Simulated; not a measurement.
Two states of MgCrF6

```yaml
crystal:
  lattice:
    - [5.06867, 0.00000, 0.00000]
    - [-2.53434, 4.38960, 0.00000]
    - [0.00000, -2.92640, 4.36179]
  atoms:
    - { symbol: Cr, position: [0.00000, 0.00000, 0.00000] }
    - { symbol: F, position: [0.24500, 0.90000, 0.76000] }
    - { symbol: F, position: [0.86000, 0.10500, 0.76000] }
    - { symbol: F, position: [0.65500, 0.51500, 0.76000] }
    - { symbol: F, position: [0.75500, 0.10000, 0.24000] }
    - { symbol: F, position: [0.14000, 0.89500, 0.24000] }
    - { symbol: F, position: [0.34500, 0.48500, 0.24000] }
    - { symbol: Mg, position: [0.50000, 0.00000, 0.50000] }
```

Level: LDA, with U = 2.72 eV and J = 0.82 eV on Cr d (all-electron-ortho-atomic projectors); 420 eV; 5×5×5 Γ-centred mesh; fermi-dirac occupations (width 0.1117 eV); the program, fixed geometry.

State A: no moments (no spin polarisation). State B: Cr1 up (collinear spin).

**Question.** Which state is lower, and how do they differ?

**Answer.** State B is lower by 189.5 meV an atom at zero smearing; in free energy at this smearing B lies -166.6 meV an atom from A.

| state | free energy (meV/atom) | largest moment in a small sphere (μB) | net moment (μB/cell) | gap on mesh (eV) | pressure (GPa) | largest force (eV/Å) |
| --- | --- | --- | --- | --- | --- | --- |
| A | 166.6 | 0.00 | 0.00 | metal | -6.2 | 0.96 |
| B | 0.0 | 1.60 | 2.00 | 0.51 | -5.4 | 0.82 |

Origin: a database entry at a rescaled volume. Caveats: an odd or shifted mesh can miss the band edges, so this level's true gap may be smaller; the Fermi level lies in a narrow band between gaps, which spin or distortion may split; the k mesh is coarse if the cell is a metal.

Of two timed runs behind this (inputs of 8 atoms), the shorter took 58 s of wall time and the longer 1.8 min, on one thread (processor not recorded). The program was a development build.
